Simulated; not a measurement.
# NiTe (P6_3/mmc): one cell, many starting occupations, part 3 of 3

Task: map the metastable states of NiTe (P6_3/mmc) by varying the start. Cell and atoms stay fixed.

DFT PBE+U (U = 3 eV, J = 0.9 eV on Ni d), plane waves, PAW. The steps go on from the part before.

### Step 5. Random orbitals: fully mixed, first filling

input.yaml

```yaml
crystal:
  lattice:
    - [3.95699875, 0.0, 0.0]
    - [-1.97849938, 3.42686144, 5.35399979]
    - [0.0, 0.0, 10.70799958]
  atoms:
    - { symbol: Ni, position: [0.0, 0.0, 0.0], spin: 2.0 }
    - { symbol: Ni, position: [0.0, 0.0, 0.25], spin: 2.0 }
    - { symbol: Te, position: [0.3333333333, 0.6666666667, 0.7916666667] }
    - { symbol: Te, position: [0.6666666667, 0.3333333333, 0.2083333334] }
    - { symbol: Ni, position: [0.0, 0.0, 0.5], spin: -2.0 }
    - { symbol: Ni, position: [0.0, 0.0, 0.75], spin: -2.0 }
    - { symbol: Te, position: [0.3333333333, 0.6666666667, 0.2916666666] }
    - { symbol: Te, position: [0.6666666667, 0.3333333333, 0.7083333334] }
basis:
  ecutwfc: 420
  ecutrho_ratio: 4
kpoints:
  mp_grid: { grid: [6, 6, 6] }
hamiltonian:
  xc: pbe
  hubbard:
    sites:
      - { site: 0, l: d, u: 3.0, j: 0.9, starting_ns: [{ spin: up, occupation_matrix: s0up }, { spin: down, occupation_matrix: s0down }] }
      - { site: 1, l: d, u: 3.0, j: 0.9, starting_ns: [{ spin: up, occupation_matrix: s1up }, { spin: down, occupation_matrix: s1down }] }
      - { site: 4, l: d, u: 3.0, j: 0.9, starting_ns: [{ spin: up, occupation_matrix: s4up }, { spin: down, occupation_matrix: s4down }] }
      - { site: 5, l: d, u: 3.0, j: 0.9, starting_ns: [{ spin: up, occupation_matrix: s5up }, { spin: down, occupation_matrix: s5down }] }
    occupation_matrices:
      s0up:
        matrix:
          - [0.97, 0.0, 0.0, 0.0, 0.0]
          - [0.0, 0.97, 0.0, 0.0, 0.0]
          - [0.0, 0.0, 0.97, 0.0, 0.0]
          - [0.0, 0.0, 0.0, 0.97, 0.0]
          - [0.0, 0.0, 0.0, 0.0, 0.97]
      s0down:
        matrix:
          - [0.80573, 0.2194, 0.08397, 0.26953, 0.0352]
          - [0.2194, 0.64543, -0.24884, -0.28308, -0.11317]
          - [0.08397, -0.24884, 0.3348, 0.19544, -0.30462]
          - [0.26953, -0.28308, 0.19544, 0.34029, 0.10349]
          - [0.0352, -0.11317, -0.30462, 0.10349, 0.82375]
      s1up:
        matrix:
          - [0.97, 0.0, 0.0, 0.0, 0.0]
          - [0.0, 0.97, 0.0, 0.0, 0.0]
          - [0.0, 0.0, 0.97, 0.0, 0.0]
          - [0.0, 0.0, 0.0, 0.97, 0.0]
          - [0.0, 0.0, 0.0, 0.0, 0.97]
      s1down:
        matrix:
          - [0.80573, 0.2194, 0.08397, 0.26953, 0.0352]
          - [0.2194, 0.64543, -0.24884, -0.28308, -0.11317]
          - [0.08397, -0.24884, 0.3348, 0.19544, -0.30462]
          - [0.26953, -0.28308, 0.19544, 0.34029, 0.10349]
          - [0.0352, -0.11317, -0.30462, 0.10349, 0.82375]
      s4up:
        matrix:
          - [0.80573, 0.2194, 0.08397, 0.26953, 0.0352]
          - [0.2194, 0.64543, -0.24884, -0.28308, -0.11317]
          - [0.08397, -0.24884, 0.3348, 0.19544, -0.30462]
          - [0.26953, -0.28308, 0.19544, 0.34029, 0.10349]
          - [0.0352, -0.11317, -0.30462, 0.10349, 0.82375]
      s4down:
        matrix:
          - [0.97, 0.0, 0.0, 0.0, 0.0]
          - [0.0, 0.97, 0.0, 0.0, 0.0]
          - [0.0, 0.0, 0.97, 0.0, 0.0]
          - [0.0, 0.0, 0.0, 0.97, 0.0]
          - [0.0, 0.0, 0.0, 0.0, 0.97]
      s5up:
        matrix:
          - [0.80573, 0.2194, 0.08397, 0.26953, 0.0352]
          - [0.2194, 0.64543, -0.24884, -0.28308, -0.11317]
          - [0.08397, -0.24884, 0.3348, 0.19544, -0.30462]
          - [0.26953, -0.28308, 0.19544, 0.34029, 0.10349]
          - [0.0352, -0.11317, -0.30462, 0.10349, 0.82375]
      s5down:
        matrix:
          - [0.97, 0.0, 0.0, 0.0, 0.0]
          - [0.0, 0.97, 0.0, 0.0, 0.0]
          - [0.0, 0.0, 0.97, 0.0, 0.0]
          - [0.0, 0.0, 0.0, 0.97, 0.0]
          - [0.0, 0.0, 0.0, 0.0, 0.97]
    ns_hold: { iters: 12 }
scf:
  occupations: { method: gaussian, width: 0.05 }
  lower_state_search: "off"
  max_iter: 150
output:
  forces: true
  stress: true
  eigenvalues: true
  populations: true
  hubbard:
    sites:
      - { site: 0, l: d }
      - { site: 1, l: d }
      - { site: 4, l: d }
      - { site: 5, l: d }
  write_density: true
  write_potential: true
  elf: true
  volumetric_format: npy
magnetization:
  spin_polarized: true
```

The typed matrices put 0.97 on the chosen orbitals and 0.02 on the others, and are held for 12 cycles.

Launch:

```sh
$ dft run input.yaml --threads 4 --pin off --max-ram 6144MiB --backend cpu --events-out ev --progress --plain --runs-dir out
```

The program printed, cut to the lines that bear on the results:

```text
Warning: crystal.symmetry: narrowed to the stabiliser of the occupation matrices — unitary ops 4 → 1, anti-unitary 4 → 1; lowered by the specified shells (site 0, l: d), (site 1, l: d), (site 4, l: d), (site 5, l: d); largest admitted image defect 4.4e-16, smallest excluded 5.0e-1 — at a [...]
Warning: RAYON_NUM_THREADS=4 ignored (pool sized by the plan → 4); use --threads N
Ni: projections on atomic orbitals take those of the free atom [Ne] 3s2 3p6 3d8 4s2, of charge +0.00 (hamiltonian.pseudopotentials.projection_atoms); the dataset's partial waves leave at most 1.6e-6 of an orbital's norm unspanned inside its sphere
Te: projections on atomic orbitals take those of the free atom [Kr] 4d10 5s2 5p4, of charge +0.00 (hamiltonian.pseudopotentials.projection_atoms); the dataset's partial waves leave at most 7.8e-6 of an orbital's norm unspanned inside its sphere
[...]
WARN: the starting moments were not kept: the SCF closed with an absolute magnetisation of 5.2e-5 μB, where they sum to 8 μB in size (4 sites). That is at most 0.1 of that sum. Measured as dr2_m measures the in/out step, that magnetisation stands 2.0e-9 eV from none, at or under the [...]
WARN: hamiltonian.hubbard: on 4 of 8 specified blocks the occupation matrix of this SCF's result fails the test of the specified filling. At site 0 ↓ (sites count from 0 in the list of atoms of the cell that this SCF solves) the least filled combination of the orbitals specified full has [...]
  specified occupation → Ni4 d_3D dn: matrix, ‖Δ‖_F = 0.2048, Tr Δ = +0.3408, displaced = 0.1704, d_λ = 0.2048; orbital distance = 0.0000
  Ni5 d_3D: site group D3d (-3m); on the run's cell C2h (2/m)
  Ni5 d_3D up     Tr n = 4.5092  λ = 0.828 0.829 0.930 0.961 0.961  [2× yz 0.28 Eg(1.00)/Ag(0.50) | z2 1.00 A1g(1.00)/Ag(1.00) | 2× x2-y2 0.28 Eg(1.00)/Ag(0.50)]
  Ni5 d_3D dn     Tr n = 4.5092  λ = 0.828 0.829 0.930 0.961 0.961  [2× yz 0.28 Eg(1.00)/Ag(0.50) | z2 1.00 A1g(1.00)/Ag(1.00) | 2× x2-y2 0.28 Eg(1.00)/Ag(0.50)]
  specified occupation → Ni5 d_3D up: matrix, ‖Δ‖_F = 1.2448, Tr Δ = -1.5592, displaced = 0.9665, d_λ = 1.1437; orbital distance = 1.4094
  specified occupation → Ni5 d_3D dn: matrix, ‖Δ‖_F = 0.2048, Tr Δ = +0.3408, displaced = 0.1704, d_λ = 0.2048; orbital distance = 0.0000
  Tr n, λ and their labels are of the run-group-symmetrised matrices; stabiliser: 32 of 32 elements of G0×{1,Θ} (closed), max defect 2.2e-5 at τ = 3.3e-4
```

Run time: 3.2 min. Hardware: 4 threads of Arm Neoverse V1, shared host; peak memory 2.1 GiB.

End state: no gap, pressure 2.3 GPa, no moment over 0.05 μB in any sphere, largest force component 0.01 eV/Å, 1 symmetry operation imposed. The program reports that the typed filling wasn't kept.

How the shells are filled (orbitals counted by the eigenvalues of the occupation matrices):

```csv
shell,channel,electrons,over 0.8,0.2 to 0.8,under 0.2
Ni 3d (atom 1),up,4.51,5,0,0
Ni 3d (atom 1),down,4.51,5,0,0
```

Density in a lattice plane of the grid's cell (edges 3.96 and 10.71 Å, at 0.000 of the third edge), which holds Ni.

Ten even steps from ' ' (0.14 e/Å³) to '@' (60.97 e/Å³):
```
..              
                
                
..              
@@..          ..
..              
                
                
..              
@@..          ..
..              
                
                
..              
@@..          ..
..              
                
                
..              
@@..          ..
```
Columns run along the first of these edges and rows up along the second, over one cell in 8 and 20 even steps from the bottom left corner. Atoms in the plane (fractional): Ni at (0.00, 1.00), Ni at (0.00, 0.25), Ni at (0.00, 0.50), Ni at (0.00, 0.75).

ELF in the same plane.

Ten even steps from ' ' (0.17) to '@' (0.73):
```
--..  --==--  ..
    --**++**--  
    --**++**--  
--..  --==--  ..
@@--  ..  ..  --
--..  --==--  ..
    --**++**--  
    --**++**--  
--..  --==--  ..
@@--  ..  ..  --
--..  --==--  ..
    --**++**--  
    --**++**--  
--..  --==--  ..
@@--  ..  ..  --
--..  --==--  ..
    --**++**--  
    --**++**--  
--..  --==--  ..
@@--  ..  ..  --
```
Columns run along the first of these edges and rows up along the second, over one cell in 8 and 20 even steps from the bottom left corner. Atoms in the plane (fractional): Ni at (0.00, 1.00), Ni at (0.00, 0.25), Ni at (0.00, 0.50), Ni at (0.00, 0.75).

Both are smooth fields of the valence electrons: close to the nuclei they are not physical.

Outside the cores ELF peaks at 0.57 beside Te, off the lines to its neighbours, 1.2 Å from Te; 0.57 on the Te–Ni line, 1.2 Å from Te.

ELF in the plane through atom 1 (Ni) and two of its nearest Te neighbours, 7.2 Å on a side, that atom in the middle and its first bond to the right.

Ten even steps from '0' (0.01) to '9' (0.73):
```
6666774324676666643222222
7666664336764235773223332
7766653246630003673236863
4666431136630003673236753
2333211136664346663223332
2333321124677776533332222
4676665322334554334677764
7765667632222222356665667
6520146742345432476410256
6402026742369632476202046
6520146742345432476410256
7665666532222222367665677
4677764334554332235666764
2222333356777764211233332
2333223666434666311123332
3576323763000366311346664
3686323763000366423566677
2333223775324676334666667
2222223466666764234776666
```
Atoms in the plane (Å from the middle): Te (-0.3, -2.6), Te (-2.6, 0.0), Ni (-3.0, -2.6), Te (2.6, 0.0), Te (0.3, 2.6), Ni (0.0, 0.0), Ni (3.0, 2.6).

### Step 6. The states in order of energy

The summary covers parts 1 to 3.

Energies count from the lowest free state and have the smearing extrapolated to zero.

| start | energy (meV/atom) | gap (eV) | pressure (GPa) | largest moment (μB) | SCF cycles | time |
| --- | --- | --- | --- | --- | --- | --- |
| natural orbitals of the symmetric run, filled by rank | 0.0 | metal | 2.3 | 0.00 | 30 | 69 s |
| random orbitals: single harmonics, first filling | 0.0 | metal | 2.3 | 0.00 | 40 | 3.4 min |
| from atoms, symmetry kept, no search | 0.0 | metal | 2.3 | 0.00 | 18 | 42 s |
| random orbitals: fully mixed, first filling | 0.0 | metal | 2.3 | 0.00 | 36 | 3.2 min |

The 4 free runs end within about 1 meV/atom of each other. The lowest state found need not be the ground state, and the geometry wasn't relaxed for any of them.
